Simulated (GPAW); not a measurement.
A run of GPAW 26.7.0 is set up as follows.

File run.py:

```python
import numpy as np
from ase.dft.bandgap import bandgap
from ase.io import read, write
from ase.units import GPa
from gpaw import GPAW, PW, setup_paths
from gpaw.spinorbit import soc_eigenstates

setup_paths.insert(0, '.')

atoms = read('POSCAR')

calc = GPAW(mode=PW(600),
            xc='GGA_X_PW91+GGA_C_PW91',
            kpts={'size': (6, 6, 3), 'gamma': True},
            occupations={'name': 'fermi-dirac', 'width': 0.05},
            nbands=24,
            convergence={'density': 1e-05, 'energy': 1e-05},
            maxiter=150,
            txt='gpaw.txt')
atoms.calc = calc
energy = atoms.get_potential_energy()
forces = atoms.get_forces()
stress = atoms.get_stress()
calc.write('gs.gpw')
write('result.traj', atoms)
print(f'Energy: {energy:.6f} eV')
print('Forces (eV/A):')
print(forces.round(4))
print('Stress (GPa):', (stress / GPa).round(3))
print('Fermi level:', round(calc.get_fermi_level(), 4), 'eV')
print(f'Gap: {bandgap(calc)[0]:.4f} eV, direct: {bandgap(calc, direct=True)[0]:.4f} eV')

path = atoms.cell.bandpath('GMKGALHA,LM,KH', npoints=100, eps=1e-4)
bs_calc = calc.fixed_density(kpts=path, symmetry='off', nbands=38,
                             convergence={'bands': 'CBM+6.0', 'eigenstates': 1e-6}, txt='bands.txt')
bs = bs_calc.band_structure()
bs.write('bs.json')
print(f'Gap on the path: {bandgap(bs_calc)[0]:.4f} eV')

soc = soc_eigenstates(bs_calc, theta=0, phi=0)
np.savetxt('soc_bands.dat', soc.eigenvalues(), fmt='%.4f')
mesh = soc_eigenstates('gs.gpw', theta=0, phi=0)
np.savetxt('soc_mesh.dat', mesh.eigenvalues(), fmt='%.4f')
print('Fermi level with spin-orbit coupling:', round(mesh.fermi_level, 4), 'eV')
```

POSCAR

```
TiSe2
1.0
    3.5360000000      0.0000000000      0.0000000000
   -1.7680000000      3.0622658278      0.0000000000
    0.0000000000      0.0000000000      6.0040000000
Se Ti
2 1
Direct
    0.6666666667      0.3333333333      0.7448000000
    0.3333333333      0.6666666667      0.2552000000
    0.0000000000      0.0000000000      0.0000000000
```

Potentials or basis: PAW data sets generated in the run's folder for this functional, pw.

Launch:

```console
$ gpaw-setup -f GGA_X_PW91+GGA_C_PW91 Se Ti
$ OMP_NUM_THREADS=1 python run.py
```

**Question.** Predict the pressure.

**Answer.** 1.3 GPa.

**Question.** Estimate the largest force.

**Answer.** 0.109 eV/Å.

**Question.** Estimate the band gap along the path.

**Answer.** None (metal or under the smearing width).

Levels at the corners of the path, in eV from the Fermi level:
| point | band 22 | band 23 | band 24 | band 25 | band 26 | band 27 |
| --- | --- | --- | --- | --- | --- | --- |
| Γ | 0.45 | 0.46 | 0.46 | 0.48 | 0.48 | 0.63 |
| M | -2.28 | -1.38 | -1.38 | 0.10 | 0.10 | 1.35 |
| K | -2.56 | -2.34 | -2.34 | 1.10 | 1.10 | 1.60 |
| Γ | 0.45 | 0.46 | 0.46 | 0.48 | 0.48 | 0.63 |
| A | 0.08 | 0.41 | 0.41 | 0.44 | 0.44 | 0.44 |
| L | -1.28 | -0.92 | -0.92 | -0.15 | -0.15 | 1.34 |
| H | -2.09 | -2.05 | -2.05 | 1.11 | 1.11 | 1.24 |
| A | 0.08 | 0.41 | 0.41 | 0.44 | 0.44 | 0.44 |
| L | -1.28 | -0.92 | -0.92 | -0.15 | -0.15 | 1.34 |
| M | -2.28 | -1.38 | -1.38 | 0.10 | 0.10 | 1.35 |
| K | -2.56 | -2.34 | -2.34 | 1.10 | 1.10 | 1.60 |
| H | -2.09 | -2.05 | -2.05 | 1.11 | 1.11 | 1.24 |

Caveat: spin-orbit coupling was added after a scalar SCF, so levels and gaps hold it while energy, forces, pressure and moments don't; this program's spin-orbit splittings come out too wide for heavy elements; this functional lacks dispersion, which binds the layers, so the pressure and a relaxed spacing across them are unreliable.

Cost: the PW91 band structure behind this (3 atoms in its input) needed 53 s (wall time) on one thread of Intel Xeon at 2.8 GHz (Skylake/Cascade Lake). The host was shared with other jobs.
